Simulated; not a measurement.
The system is SrFeO3.

```
CELL_PARAMETERS angstrom
3.82881 0.00000 0.00000
0.00000 3.82881 0.00000
0.00000 0.00000 3.82881
ATOMIC_POSITIONS crystal
Sr 0.00000 0.00000 0.00000
Fe 0.50000 0.50000 0.50000
O 0.50000 0.50000 0.00000
O 0.50000 0.00000 0.50000
O 0.00000 0.50000 0.50000
```

The cell is a database's computed one.

Base run:

* Program: an electronic-structure code
* Functional: r2SCAN
* Potentials or basis: all-electron LAPW, scalar-relativistic
* Cutoff: 416 eV (chosen from the basis error)
* Basis error allowed: 0.002 eV/atom
* k mesh: 7 × 7 × 7
* Occupations: fermi-dirac, width 0.05 eV
* Spin: collinear spin, ferromagnetic start
* Starting moments: [0.0, 3.0, 0.0, 0.0, 0.0] μB

Its results: pressure -0.2 GPa; net moment 3.91 μB per cell; site moments Sr +0.00; Fe +3.37; O +0.14 μB.

Task: The run is repeated on the same cell with these changes: functional from r2SCAN to LDA. What comes out?

Result: Pressure -12.7 GPa; net moment 3.23 μB per cell; site moments Sr +0.01; Fe +2.60; O +0.15 μB.

Caveats: a cell with one magnetic atom can't hold antiferromagnetic order, which such compounds often take.

Wall times with 5 atoms in the input: LDA band structure, 16 s; r2SCAN band structure, 26 s. They ran on 4 threads of Intel Xeon Platinum 8375C (Ice Lake). Each time covers all that its run computed. The hosts were shared, so the times are rough. The program was a development build.
